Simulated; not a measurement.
# GaN: gaps at several levels of theory, part 2 of 2

The task, for GaN: read the levels at named points of the zone under several functionals.

DFT PBEsol, scalar-relativistic, plane waves, PAW. Earlier steps stand in the parts before. Steps at another level of theory say so in their titles or inputs.

## (5) Levels with PBEsol, spin-orbit coupling

Input file input.yaml:

```yaml
crystal:
  lattice:
    - [0.0, 2.2491150722, 2.2491150722]
    - [2.2491150722, 0.0, 2.2491150722]
    - [2.2491150722, 2.2491150722, 0.0]
  atoms:
    - { symbol: Ga, position: [0.0, 0.0, 0.0] }
    - { symbol: "N", position: [0.75, 0.75, 0.75] }
basis:
  ecutwfc: 420
kpoints:
  mp_grid: { grid: [10, 10, 10] }
  band_path:
    path:
      - [0.0, 0.0, 0.0]
      - [-0.5, -0.5, 0.0]
      - [-0.375, -0.375, 0.25]
      - [-0.375, 0.0, 0.375]
      - [0.0, 0.0, 0.5]
      - [-0.5, -0.25, 0.25]
    npoints: 1
hamiltonian:
  xc: pbesol
scf:
  occupations: { method: gaussian, width: 0.02 }
  n_extra_bands: 8
output:
  eigenvalues: true
magnetization:
  noncollinear: true
  spin_orbit: true
```

Run with:

```
dft run input.yaml --threads 1 --pin off --max-ram 2560MiB --backend cpu --events-out ev --progress --plain --runs-dir out
```

Standard output:

```text
Warning: RAYON_NUM_THREADS=1 ignored (pool sized by the plan → 1); use --threads N
scf.n_extra_bands = 8 over 18 filled bands (N_el = 18.0): the run solves 26 bands
Engine: dft, x86_64-unknown-linux-gnu
Pseudopotentials: kind: paw_fr
Pseudopotential: Ga, paw_fr, valence charge 13, recommended cutoff 420 eV (normal), Ga.paw#standard-fr
Pseudopotential: N, paw_fr, valence charge 5, recommended cutoff 420 eV (normal), N.paw#standard-fr
Functional definition: PBEsol
  exchange = pbesol_x
  correlation = pbesol_c
non-collinear run that drives no moment, with spin-orbit: no starting moment large enough to seed its density (crystal.atoms[].spin), no starting occupations that ask for one, no magnetisation constraint and no magnetic field, so the semilocal B_xc is pinned to zero
Crystal: 2 atoms, lattice volume = 22.754 Å³
Basis set: ecut = 420 eV, 459 PW (Γ)
Bands: 26, of which v1, the nominal top of the filled ones, is band 18 counted from 1 (17 counted from 0)
Symmetry: 24 space group operations + 24 with time reversal
Magnetic group: BNS 216.75 (UNI 1577), of the structure as read, at distance tolerance 2.8e-5 Å
k-points: 47 of 1000 (time reversal used)
Projection manifold: j_resolved (fully-relativistic pseudo-atomic orbitals)
Non-local potential: Ga, projectors of the file, l = 0: 2, l = 1: 4, l = 2: 6, l = 3: 2
Non-local potential: N, projectors of the file, l = 0: 2, l = 1: 4, l = 2: 2
PAW form: soft (Blöchl's): semilocal exchange-correlation on the pseudo side does not see the compensation charge
PAW frozen core: Ga, regenerated for the run's functional, and the local potential with it (the file was generated under x = pbe(κ = 0.804, μ = 0.2195149727645171), c = pbe(β = 0.06672455060314922))
PAW frozen core: N, regenerated for the run's functional, and the local potential with it (the file was generated under x = pbe(κ = 0.804, μ = 0.2195149727645171), c = pbe(β = 0.06672455060314922))
PAW one-centre angular grid: Ga, 590 points (default); XC on 64 Gauss nodes
PAW one-centre angular grid: N, 110 points (default); XC on 64 Gauss nodes
Initial density: superposition of atomic densities (chi_scale 0.1, normalization cell, long waves kept (reshape's long-wave potential 0.00 eV rms))
Initial wavefunctions: pseudopotential atomic-orbital guess
Functional: x = pbesol(κ = 0.804, μ = 0.12345679012345678), c = pbesol(β = 0.046)
SCF iter   1: F=—  HF=-4123.467258 eV  |F-HF|=—  |Δ(HF+E_count)|=         —  Δρ=9.55e-2  dr2=1.97e0  dr2_m=0.00e0 (ungated)  ethr=3.10e-3  |M|=0.00e0 ∫|m|=0.00e0 μB  |m|>n=0.0e0 m-floor=0.0e0 τ_xc=0.0e0  β_m=0.30  ⟨swp⟩=6.3  Hψ=6430  notcnv=0
preconditioner: auto → none  [insulator: Δε(μ)=2.490 eV  Ē_g=19.058 eV  σ=0.020 eV  W_gap=1.00  n_scr=8 (ndim 8)  ℏωp=33.0 eV  f_vac=0.000  D(μ)=0.00/eV (n_scr^D=0)  ε∞_Penn≈4.0]
SCF iter   2: F=—  HF=-4122.958768 eV  |F-HF|=—  |Δ(HF+E_count)|=   5.08e-1  Δρ=4.49e-2  dr2=2.28e-1  dr2_m=0.00e0 (ungated)  ethr=3.10e-3  |M|=0.00e0 ∫|m|=0.00e0 μB  |m|>n=0.0e0 m-floor=0.0e0 τ_xc=0.0e0  β_m=0.35  ⟨swp⟩=2.1  Hψ=2095  notcnv=0  defer=178
SCF iter   3: F=—  HF=-4122.918939 eV  |F-HF|=—  |Δ(HF+E_count)|=   3.98e-2  Δρ=2.26e-2  dr2=4.92e-2  dr2_m=0.00e0 (ungated)  ethr=1.27e-3  |M|=0.00e0 ∫|m|=0.00e0 μB  |m|>n=0.0e0 m-floor=0.0e0 τ_xc=0.0e0  β_m=0.52  ⟨swp⟩=2.0  Hψ=1246  notcnv=0  defer=178
SCF iter   4: F=—  HF=-4122.912032 eV  |F-HF|=—  |Δ(HF+E_count)|=   6.91e-3  Δρ=3.55e-3  dr2=1.35e-3  dr2_m=0.00e0 (ungated)  ethr=2.73e-4  |M|=0.00e0 ∫|m|=0.00e0 μB  |m|>n=0.0e0 m-floor=0.0e0 τ_xc=0.0e0  β_m=0.47  ⟨swp⟩=2.8  Hψ=1771  notcnv=0  defer=178
SCF iter   5: F=—  HF=-4122.911462 eV  |F-HF|=—  |Δ(HF+E_count)|=   5.69e-4  Δρ=5.96e-4  dr2=3.17e-5  dr2_m=0.00e0 (ungated)  ethr=7.50e-6  |M|=0.00e0 ∫|m|=0.00e0 μB  |m|>n=0.0e0 m-floor=0.0e0 τ_xc=0.0e0  β_m=0.74  ⟨swp⟩=2.0  Hψ=2058  notcnv=0  defer=178
SCF iter   6: F=—  HF=-4122.911490 eV  |F-HF|=—  |Δ(HF+E_count)|=   2.74e-5  Δρ=4.80e-5  dr2=1.46e-7  dr2_m=0.00e0 (ungated)  ethr=1.76e-7  |M|=0.00e0 ∫|m|=0.00e0 μB  |m|>n=0.0e0 m-floor=0.0e0 τ_xc=0.0e0  β_m=0.78  ⟨swp⟩=2.0  Hψ=1531  notcnv=0  defer=178
SCF iter   7: F=-4122.911490 eV  HF=-4122.911490 eV  |F-HF|=7.73e-11  |Δ(HF+E_count)|=   1.64e-9  Δρ=5.41e-6  dr2=2.73e-9  dr2_m=0.00e0 (ungated)  ethr=5.56e-10  |M|=0.00e0 ∫|m|=0.00e0 μB  |m|>n=0.0e0 m-floor=0.0e0 τ_xc=0.0e0  ⟨swp⟩=7.7  Hψ=4902  notcnv=0
SCF 1 converged in 7 iterations: F = -4122.911490 eV  dr2 = 2.73e-9
NSCF: frozen V_eff on 6 k-points
SCF converged after 7 iterations
Magnetization: |M| = 0.0000 μB,  M = (+0.0000, +0.0000, +0.0000) μB
Absolute magnetization: 0.0000 μB (∫|m|)
  site 0: m = (+0.0000, +0.0000, +0.0000) μB, |m| = 0.0000 μB  (R = 0.80 Å)
  site 1: m = (+0.0000, +0.0000, +0.0000) μB, |m| = 0.0000 μB  (R = 0.80 Å)
Free energy (F): -4122.911490 eV
Harris-Foulkes:  -4122.911490 eV  (|F-HF|=7.73e-11)
Internal energy: -4122.911490 eV  (E = F + TS)
E sigma→0 (E₀):  -4122.911490 eV
Fermi energy:    10.451435 eV
--- Per-component energies (eV) ---
  E_band       = -6.794129
  E_kinetic    = 246.687876
  E_local      = -1945.289721  (includes V_loc(G=0)·N_el)
  E_nonlocal   = 475.552201
  E_hartree    = 893.610122
  E_xc         = -127.713647
  E_vxc        = -133.885221  (∫ρ·V_xc dr)
  E_paw        = -2076.122164  (= ΣΔE_a)
  E_vpaw       = -437.080158  (= ΣTr[D̂ρ^β])
  E_aug_tail   = 0.000121  (compensation charges beyond the density's cutoff)
  E_ewald      = -1590.530283
  E_core_change = 0.894004  (= ΣΔE_core)
  E_smearing   = -0.000000  (= −TS)
  E_closure    = 0.000000  (closes the sum)
  Σ components = -4122.911490   (vs F -4122.911490, Δ=0.00e0)
--- Band table (eV; the first three rows and the last of 47) ---
  k-point 0: bands = ["-6.3770", "-6.3770", "-4.0683", "-4.0683", "-4.0683", "-4.0683", "-3.7135", "-3.7135", "-3.4667", "-3.4667", "-3.4667", "-3.4667", "9.5904", "9.5904", "9.6023", "9.6023", "9.6023", "9.6023", "11.3005", "11.3005", "19.6163", "19.6163", "19.9429", "19.9429", "19.9429", "19.9429"]
  k-point 1: bands = ["-6.2646", "-6.2646", "-4.0711", "-4.0520", "-4.0371", "-4.0371", "-3.6922", "-3.6922", "-3.4714", "-3.4683", "-3.4683", "-3.4498", "8.4875", "8.4875", "9.4851", "9.4851", "9.4918", "9.4987", "12.1612", "12.1612", "19.3019", "19.3019", "19.9223", "19.9223", "20.1069", "20.1075"]
  k-point 2: bands = ["-5.9823", "-5.9823", "-4.0623", "-4.0314", "-3.9269", "-3.9269", "-3.6292", "-3.6292", "-3.4589", "-3.4448", "-3.4448", "-3.4238", "6.6587", "6.6587", "9.2145", "9.2145", "9.2246", "9.2355", "13.2340", "13.2340", "18.5462", "18.5462", "20.1698", "20.1698", "20.3623", "20.3633"]
  k-point 46: bands = ["-5.3266", "-5.2519", "-3.9459", "-3.8999", "-3.8633", "-3.5643", "-3.5369", "-3.4610", "-3.4337", "-3.3784", "-1.6030", "-1.5219", "3.7747", "3.7795", "5.8963", "5.9284", "5.9666", "5.9861", "15.3257", "15.3305", "17.7976", "17.8054", "20.2004", "20.3235", "20.6368", "20.6569"]
```

Wall time 20 s (1 thread of AMD EPYC (Zen 3), shared host); peak memory 0.39 GiB.

Levels at named points, in eV from the top of the last band filled by count:

| point | band 16 | band 17 | band 18 | band 19 | band 20 | band 21 |
| --- | --- | --- | --- | --- | --- | --- |
| Γ | 0.00 | 0.00 | 0.00 | 1.70 | 1.70 | 10.01 |
| X | -2.78 | -2.74 | -2.74 | 3.22 | 3.22 | 6.59 |
| U | -4.33 | -2.22 | -2.21 | 4.88 | 4.88 | 7.84 |
| K | -4.33 | -2.22 | -2.21 | 4.88 | 4.88 | 7.84 |
| L | -1.00 | -0.98 | -0.98 | 4.59 | 4.59 | 8.65 |
| W | -3.78 | -3.73 | -3.70 | 6.12 | 6.12 | 8.40 |

## (6) All levels side by side

| level | k mesh | gap (eV) | least direct gap (eV) | top at | bottom at | CPU time (s) |
| --- | --- | --- | --- | --- | --- | --- |
| PBEsol | 10×10×10 | 1.70 | 1.70 | Γ | Γ | 4.7 |
| r2SCAN | 10×10×10 | 2.17 | 2.17 | Γ | Γ | 9.3 |
| PBEsol, spin-orbit coupling | 10×10×10 | 1.70 | 1.70 | Γ | Γ | 16 |

Gaps are by band count over the mesh and the named points; a gap of 0 means that the bands overlap or touch.

## (7) What came out

The summary covers parts 1 to 2.

```
                        quantity            value
                     gap, PBEsol  1.70 eV, direct
                     gap, r2SCAN  2.17 eV, direct
gap, PBEsol, spin-orbit coupling  1.70 eV, direct
```

The gap runs from 1.70 eV (PBEsol, spin-orbit coupling) to 2.17 eV (r2SCAN). PBEsol, spin-orbit coupling took about 3.4 times the CPU time of PBEsol, on unlike meshes where the table says so. Measured gap of GaN: 3.299 eV (direct; 0 K; a printed reference work, textbook). This calculation gives 2.17 eV (-1.13 eV). That is r2SCAN, the nearest rung, at the geometry relaxed with PBEsol, without temperature or excitons.

These are semilocal Kohn-Sham gaps, which aren't the measured quantity. Such gaps usually fall short of the measured ones.
